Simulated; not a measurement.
Write the native input for the program that does the following.

| Item | Value |
| --- | --- |
| Task | single point |
| Functional | PBE |
| Potentials or basis | built-in PAW |
| Cutoff | 420 eV (not typed: the program's choice for these potentials) |
| k mesh | 5 × 5 × 5 |
| Occupations | fermi-dirac, width 0.05 eV |
| Spin | no spin polarisation |

Bi2Te2Se:

```xyz
5
Lattice="2.1394 1.2476 10.5856 -2.1394 1.2476 10.5856 0.0000 -2.4953 10.5856" Properties=species:S:1:pos:R:3 pbc="T T T"
Bi    0.0000    0.0000   12.4398
Bi    0.0000    0.0000   19.3169
Te    0.0000    0.0000   24.7831
Te    0.0000    0.0000    6.9736
Se    0.0000    0.0000    0.0000
```

The cell is a database's computed one.

The cell isn't the ideal one: strained by -1 %.

One way to write it, as run:

input.yaml

```yaml
crystal:
  lattice:
    - [2.1393590741, 1.2476358963, 10.5855712543]
    - [-2.1393590741, 1.2476358963, 10.5855712543]
    - [0.0, -2.4952717926, 10.5855712543]
  atoms:
    - { symbol: Bi, position: [0.39172124, 0.39172124, 0.39172124] }
    - { symbol: Bi, position: [0.60827876, 0.60827876, 0.60827876] }
    - { symbol: Te, position: [0.78040487, 0.78040487, 0.78040487] }
    - { symbol: Te, position: [0.21959513, 0.21959513, 0.21959513] }
    - { symbol: Se, position: [0.0, 0.0, 0.0] }
hamiltonian:
  xc: pbe
  pseudopotentials: { kind: paw }
kpoints:
  mp_grid: { grid: [5, 5, 5] }
scf:
  occupations: { method: fermi_dirac, width: 0.05 }
output:
  forces: true
  stress: true
  eigenvalues: true
  write_density: true
  write_potential: true
  elf: true
  volumetric_format: npy
```

Potentials or basis: built-in PAW.

Run with:

```sh
$ dft run input.yaml --threads 2 --pin off --max-ram 5632MiB --backend cpu --events-out ev --progress --plain --runs-dir out
```

It gave:

The pressure is 1.4 GPa. The largest force is 0.202 eV/Å. The band gap on the k mesh is 0.49 eV, direct.

Caveat: odd divisions of the mesh miss points on the zone boundary, where band edges often lie, so the gap on the mesh can be too wide; spin-orbit coupling is left out, which as a rule narrows the gap of such compounds by several tenths of an eV.

Run time: 16 s on 2 threads of Intel(R) Xeon(R) Processor @ 2.70GHz, with other jobs on the host, peak memory 0.64 GiB.
